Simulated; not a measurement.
Sb: the effect of functional

The system is Sb.

```xyz
1
Lattice="-1.5870 1.5870 2.7299 1.5870 -1.5870 2.7299 1.5870 1.5870 -2.7299" Properties=species:S:1:pos:R:3 pbc="T T T"
Sb    0.0000    0.0000    0.0000
```

This isn't the form of Sb at room conditions, which is rhombohedral.

The cell isn't the ideal one: volume scaled by 1.02.

Alike in all runs:

```yaml
Program: an electronic-structure code
Task: single point
Potentials_or_basis: all-electron LAPW, scalar-relativistic
Cutoff: 182 eV (chosen from the basis error)
Basis_error_allowed: 0.001 eV/atom
k_mesh: 12 × 12 × 12
Occupations: fermi-dirac, width 0.05 eV
Spin: no spin polarisation
```

Q: One run gave: pressure 0.0 GPa. Which functional did it use?
A. PBEsol
B. LDA
C. r2SCAN

A: C.

```tsv
functional	pressure (GPa)
LDA	-3.5
PBEsol	-2.4
r2SCAN	0.0
```

Runs at the PBE level aren't shown here.

Cost: 3 timed runs behind this took 9.9 to 13 s of wall time each, on one thread of Intel Xeon Platinum 8488C (Sapphire Rapids). The hosts were shared with other jobs. The program was a development build.
